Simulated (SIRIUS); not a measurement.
# GaS under changes of volume

One of the cells (22.463 Å³/atom); the others are scaled copies at fixed shape and fractional positions:

```
Ga S
1.0
     1.80182    1.04028    7.98931
    -1.80182    1.04028    7.98931
     0.00000   -2.08057    7.98931
Ga S
2 2
Direct
  0.05082 0.05082 0.05082
  0.94918 0.94918 0.94918
  0.76195 0.76195 0.76195
  0.23805 0.23805 0.23805
```

Measurements of this composition are mostly on another form, of space group No. 194.

```yaml
Program: SIRIUS 7.12.0
Functional: PBEsol
Potentials_or_basis: all-electron FP-LAPW
Cutoff: 204 eV
Basis: apw+lo standard
k_mesh: 9 × 9 × 9
Occupations: fermi-dirac, width 0.05 eV
Spin: no spin polarisation
```

```csv
volume (Å³/atom),energy over the lowest point (meV/atom),gap on the mesh (eV)
21.115,13.63,1.78
21.564,?,?
22.014,0.30,1.75
22.463,0.00,1.64
22.912,3.42,1.54
23.361,9.94,1.45
23.811,19.48,1.36
```

Q: What does the run at 21.564 Å³/atom give?

A: Energy over the lowest point 4.66 meV/atom; gap on the mesh 1.81 eV.

Worked out: A Birch-Murnaghan fit of order 3 (a polynomial in V^(-2/3)) to the other rows has its minimum at 22.27 Å³/atom with B0 = V·E''(V) = 68 GPa and B' = 4.8 at fixed shape and positions, which overstates the stiffness. It gives 4.67 meV/atom at 21.564 Å³/atom, against the run's 4.66. A parabola through the other rows of the gap, of slope -1.85 eV per unit of ln V there, gives 1.76 eV, against the run's 1.81.

Energies are extrapolated to zero smearing.

Caveats: an odd mesh through Γ misses points on the zone boundary, where band edges often lie. Spin-orbit coupling on Ga is left out.

Cost: 7 timed runs behind this (PBEsol equation of state; inputs of 4 atoms) took 5.5 to 7 min of wall time each (median 6.3 min), on 2 threads of Arm Neoverse V2. The hosts were shared, so the times are rough.
